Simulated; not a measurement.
Crystal: TiCo3.

```
Co Ti
1.0
     3.57100    0.00000    0.00000
     0.00000    3.57100    0.00000
     0.00000    0.00000    3.57100
Co Ti
3 1
Direct
  0.50000 0.50000 0.00000
  0.50000 0.00000 0.50000
  0.00000 0.50000 0.50000
  0.00000 0.00000 0.00000
```

| Property | Result |
| --- | --- |
| Program | unnamed code |
| Task | single point |
| Functional | PBE |
| Potentials or basis | all-electron LAPW, scalar-relativistic |
| Cutoff | 298 eV (chosen from the basis error) |
| Basis error allowed | 0.001 eV/atom |
| k mesh | 8 × 8 × 8 |
| Occupations | fermi-dirac, width 0.05 eV |
| Spin | collinear spin, ferromagnetic start |
| Starting moments | [2.0, 2.0, 2.0, 1.0] μB |

On this cell: pressure 5.6 GPa; largest force zero by symmetry; net moment 2.57 μB per cell; site moments Co +1.04; Ti -0.39 μB; band gap on the k mesh none (metal or under the smearing width).

The same run follows on a disturbed copy (atoms moved at random, drawn with an rms of 0.05 Å):

```xyz
4
Lattice="3.5710 0.0000 0.0000 0.0000 3.5710 0.0000 0.0000 0.0000 3.5710" Properties=species:S:1:pos:R:3 pbc="T T T"
Co    1.7620    1.8004   -0.0085
Co    1.8018   -0.0181    1.7947
Co   -0.0483    1.8016    1.8005
Ti   -0.0345    0.0331   -0.0401
```

What changes?

The energy (extrapolated to zero smearing) moves by +9.1 meV/atom; pressure 6.0 GPa; largest force 0.643 eV/Å; net moment 2.56 μB per cell; site moments Co +1.04; Ti -0.38 μB; band gap on the k mesh none (metal or under the smearing width).

Forces in eV/Å, atoms in the order of the input:
```
Co  -0.125 -0.031  0.169
Co  -0.516  0.226 -0.309
Co   0.326 -0.045 -0.366
Ti   0.315 -0.149  0.506
```

Stress tensor (GPa, compression positive):
```
 6.03 -0.16  0.09
-0.16  6.11 -0.07
 0.09 -0.07  6.01
```

Caveats: the starting moments weren't kept.

The runs don't all hold the same shells in valence.

Of two timed runs behind this (PBE single point; inputs of 4 atoms), the shorter took 17 s of wall time and the longer 5 min, on 4 threads of Arm Neoverse V2. Launch command: `dft run input.yaml --threads 4 --pin off --max-ram 12288MiB --backend cpu --events-out ev --progress --plain --runs-dir out`. The hosts were shared, so the times are rough. The program was a development build.
